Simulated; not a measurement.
**LiH3O2, one structure, two calculations**

Cell: an entry of the Crystallography Open Database (COD), ions relaxed with PBE at fixed cell.

Space group C2/m (No. 12); a = 7.3700, b = 8.2600, c = 3.1900 Å, β = 110.30°.

| site | Wyckoff | site symmetry | x | y | z |
| --- | --- | --- | --- | --- | --- |
| Li | 4h | 2 | 0.5000 | 0.8465 | 0.5000 |
| H3 | 8j | 1 | 0.6134 | 0.6315 | 0.1397 |
| H7 | 4i | m | 0.2629 | 0.0000 | 0.6717 |
| O9 | 4g | 2 | 0.5000 | 0.7076 | 0.0000 |
| O11 | 4i | m | 0.2841 | 0.0000 | 0.3866 |

One atom of each set is listed; the run and its k-mesh use a cell of 12 atoms with edges of 5.53, 5.53, 3.19 Å.

First run. Level of theory: DFT, PBE, plane waves and PAW, scalar-relativistic, 420 eV cutoff, Γ-centred 4×4×7 k-points, Fermi–Dirac smearing 0.02 eV.

```
site  V_zz (10²¹ V/m²)     η
  Li             0.062  0.95
  H3              2.33  0.12
  H7              4.16  0.01
  O9            -10.89  0.83
 O11             12.52  0.01
```

Second run. The same atoms and settings, except that the functional is r2SCAN and the cutoff is 500 eV.

Task: Given the first result, estimate the second.

Result: 

```csv
site,V_zz,η,change of V_zz
Li,0.061,0.86,0.00
H3,2.23,0.13,-0.10
H7,4.09,0.01,-0.07
O9,-11.21,0.82,-0.32
O11,13.04,0.00,+0.52
```

The largest change of V_zz is on O11, from 12.52 to 13.04. In per cent, |V_zz| changes by -4 to -2 on H, +3 to +4 on O (all sites that start above 0.5).

With these PAW files V_zz is typically within 2 to 3 % of all-electron values, but misses above 10 % occur on Li. The lattice is static: at room temperature water may turn and average the couplings of its hydrogen. The entry's hydrogen positions were far off; the other atoms hardly move on relaxation.
For the second run: The largest force is 0.5 eV/Å, so the atoms aren't at the calculated equilibrium and relaxing them would move these values.

Timing: of two timed runs behind this (inputs of 12 atoms), the shorter took 21 s of wall time and the longer 41 s, on one thread of Arm Neoverse V1. Launch command: `dft run input.yaml --threads 1 --pin off --max-ram 2560MiB --backend cpu --events-out ev --progress --plain --runs-dir out`. The hosts were shared with other jobs. The program was a development build.
